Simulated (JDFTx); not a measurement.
TiNi: equation of state with PBEsol

Crystal: TiNi.

```
Ni Ti
1.0
     2.98807    0.00000    0.00000
     0.00000    2.98807    0.00000
     0.00000    0.00000    2.98807
Ni Ti
1 1
Direct
  0.00000 0.00000 0.00000
  0.50000 0.50000 0.50000
```

The cell comes from a database or a generator and needn't be the stable form of this composition.

* Program: JDFTx 1.7.0 (patched build)
* Task: equation of state
* Functional: PBEsol
* Potentials or basis: PseudoDojo-SR-PBEsol-0.4.1-standard with smoothed tails
* Cutoff: 1333 eV
* Density cutoff: 10667 eV
* k mesh: 9 × 9 × 9
* Occupations: fermi-dirac, width 0.05 eV
* Spin: collinear spin, ferromagnetic start
* Starting moments: [1.0, 1.0] μB
* Local potential set to -Z/r beyond: 6 bohr
* Density cutoff over wavefunction cutoff: 8
* Max SCF steps: 100
* SCF threshold on the energy: 1e-09 Ha
* Solver of the electrons: scf

```json
{"Equilibrium volume": "13.10 Å³/atom", "Bulk modulus": "175 GPa", "Pressure derivative of the bulk modulus": "4.2"}
```

Energy against volume, from the lowest point:
| volume (Å³/atom) | energy (meV/atom) |
| --- | --- |
| 12.539 | 14.15 |
| 12.806 | 3.73 |
| 13.073 | 0.00 |
| 13.340 | 2.29 |
| 13.606 | 10.00 |
| 13.873 | 22.57 |
| 14.140 | 39.52 |
